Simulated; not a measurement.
# ZnO (zincite): the effect of functional

The system is ZnO (zincite).

```
CELL_PARAMETERS angstrom
3.27083 0.00000 0.00000
-1.63541 2.83262 0.00000
0.00000 0.00000 5.24018
ATOMIC_POSITIONS crystal
Zn 0.66667 0.33333 0.00000
Zn 0.33333 0.66667 0.50000
O 0.33333 0.66667 0.87901
O 0.66667 0.33333 0.37901
```

The cell isn't the ideal one: volume scaled by 1.02.

Alike in all runs:

| Property | Result |
| --- | --- |
| Program | unnamed code |
| Task | single point |
| Potentials or basis | all-electron LAPW, scalar-relativistic |
| Cutoff | 391 eV (chosen from the basis error) |
| Basis error allowed | 0.002 eV/atom |
| k mesh | 9 × 9 × 5 |
| Occupations | fermi-dirac, width 0.05 eV |
| Spin | no spin polarisation |

```csv
functional,gap on the mesh (eV),pressure (GPa),largest force (eV/Å)
LDA,0.71,-9.5,0.05
PBEsol,0.69,-4.1,0.05
r2SCAN,?,?,?
```

What does the run with functional r2SCAN give?

gap on the mesh 1.22 eV; pressure -3.9 GPa; largest force 0.06 eV/Å.

Wall times with 4 atoms in the input: PBEsol single point, 13 s; r2SCAN single point, 15 s; LDA single point, 15 s. They ran on 2 threads of Intel Xeon 6975P-C (Granite Rapids). Each time covers all that its run computed. The hosts were shared with other jobs. The program was a development build.
